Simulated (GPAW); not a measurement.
ScF3: band structure with PBE

The system is ScF3.

```xyz
4
Lattice="4.0125 0.0000 0.0000 0.0000 4.0125 0.0000 0.0000 0.0000 4.0125" Properties=species:S:1:pos:R:3 pbc="T T T"
Sc    0.0000    0.0000    0.0000
F     0.0000    0.0000    2.0062
F     0.0000    2.0062    0.0000
F     2.0062    0.0000    0.0000
```

```
Program             : GPAW 26.7.0
Task                : band structure
Functional          : PBE
Potentials or basis : GPAW PAW data sets (gpaw-data 1.2.1)
Cutoff              : 800 eV
Basis               : pw
k mesh              : 7 × 7 × 7
Occupations         : fermi-dirac, width 0.05 eV
Spin                : no spin polarisation
Maxiter             : 150
Band path           : GXMGRX,MR
Band points         : 60
```

| Item | Value |
| --- | --- |
| Pressure | 2.2 GPa |
| Band gap on the k mesh | 6.36 eV, indirect (least direct gap 6.86 eV) |
| Band gap along the path | 6.33 eV, indirect (least direct gap 6.86 eV) |

Levels at the corners of the path, in eV from the valence-band top:
| point | band 14 | band 15 | band 16 | band 17 | band 18 | band 19 |
| --- | --- | --- | --- | --- | --- | --- |
| Γ | -0.53 | -0.53 | -0.53 | 6.33 | 6.33 | 6.33 |
| X | -0.70 | -0.54 | -0.54 | 6.37 | 7.20 | 7.20 |
| M | -0.93 | -0.93 | -0.01 | 7.23 | 7.23 | 7.86 |
| Γ | -0.53 | -0.53 | -0.53 | 6.33 | 6.33 | 6.33 |
| R | 0.00 | 0.00 | 0.00 | 7.90 | 7.90 | 7.90 |
| X | -0.70 | -0.54 | -0.54 | 6.37 | 7.20 | 7.20 |
| M | -0.93 | -0.93 | -0.01 | 7.23 | 7.23 | 7.86 |
| R | 0.00 | 0.00 | 0.00 | 7.90 | 7.90 | 7.90 |

Wall time 2.1 min on 1 thread of Arm Neoverse V1, on a shared host, peak memory 0.43 GiB.
